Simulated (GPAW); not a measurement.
Crystal: SnSe.

```
Sn Se
1.0
     0.00000    3.01000    3.01000
     3.01000    0.00000    3.01000
     3.01000    3.01000    0.00000
Sn Se
1 1
Direct
  0.00000 0.00000 0.00000
  0.50000 0.50000 0.50000
```

Measurements of this composition are mostly on another form, of space group No. 62.

| Property | Result |
| --- | --- |
| Program | GPAW 26.7.0 |
| Task | relaxation of cell and atoms |
| Functional | RPBE |
| Potentials or basis | the program's PAW data sets (release 1.2.1) made for this functional |
| Cutoff | 600 eV |
| Basis | pw |
| k mesh | 8 × 8 × 8 |
| Occupations | fermi-dirac, width 0.05 eV |
| Spin | no spin polarisation |

At the start: pressure 2.4 GPa; volume 27.27 Å³/atom.

How do energy, volume and symmetry change on relaxing?

Over 3 steps the energy falls by 9.9 meV/atom and the volume is 28.58 Å³/atom (+4.8 %); space group Fm-3m (No. 225, to 0.05 Å).

Step by step:
```tsv
step	energy change (eV)	largest force (eV/Å)	pressure (GPa)	volume (Å³)
1	0.0000	0.0000	2.40	54.54
2	-0.0065	0.0000	1.93	55.02
3	-0.0197	0.0000	0.10	57.16
```

Final structure:
```yaml
crystal:
  lattice:
    - [0.00000, 3.05736, 3.05736]
    - [3.05736, 0.00000, 3.05736]
    - [3.05736, 3.05736, 0.00000]
  atoms:
    - { symbol: Sn, position: [0.00000, 0.00000, 0.00000] }
    - { symbol: Se, position: [0.50000, 0.50000, 0.50000] }
```

Caveat: the real-space grid changes only in steps as the cell moves.

The RPBE cell relaxation behind this (2 atoms in its input) needed 50 s of wall time on one thread of Arm Neoverse V1. The host was shared, so the time is rough.
